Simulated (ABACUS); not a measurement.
**SnAs under changes of volume**

One of the cells (22.918 Å³/atom); the others are scaled copies at fixed shape and fractional positions:

```
Sn As
1.0
     0.00000    2.84050    2.84050
     2.84050    0.00000    2.84050
     2.84050    2.84050    0.00000
Sn As
1 1
Direct
  0.00000 0.00000 0.00000
  0.50000 0.50000 0.50000
```

- Program: ABACUS 3.10.1
- Functional: PBE
- Potentials or basis: PseudoDojo NC SR 0.4.1 PBE standard
- Cutoff: 1143 eV
- Density cutoff: 4572 eV
- Basis: plane waves
- k mesh: 8 × 8 × 8
- Occupations: fermi-dirac, width 0.05 eV
- Spin: no spin polarisation

```tsv
volume (Å³/atom)	energy over the lowest point (meV/atom)	pressure (GPa)
21.543	?	?
22.002	61.97	8.7
22.460	40.00	6.7
22.918	23.32	5.0
23.377	11.35	3.4
23.835	3.69	1.9
24.294	0.00	0.6
```

Q: What does the run at 21.543 Å³/atom give?

A: Energy over the lowest point 89.98 meV/atom; pressure 10.9 GPa.

Worked out: A Birch-Murnaghan fit of order 3 (a polynomial in V^(-2/3)) to the other rows has its minimum at 24.54 Å³/atom, just outside them, with B0 = V·E''(V) = 63 GPa and B' = 4.1. It gives 89.77 meV/atom at 21.543 Å³/atom, against the run's 89.98, and -dE/dV = 10.8 GPa, against 10.9.

Energies are extrapolated to zero smearing.

Run times: 7 timed runs behind this (PBE equation of state; inputs of 2 atoms) needed 4.8 to 5 s of wall time each (median 4.9 s), on 4 MPI ranks of AMD EPYC 9R45 (Zen 5). Launch command: `OMP_NUM_THREADS=1 mpirun -np 4 abacus > log`. The hosts were shared with other jobs.
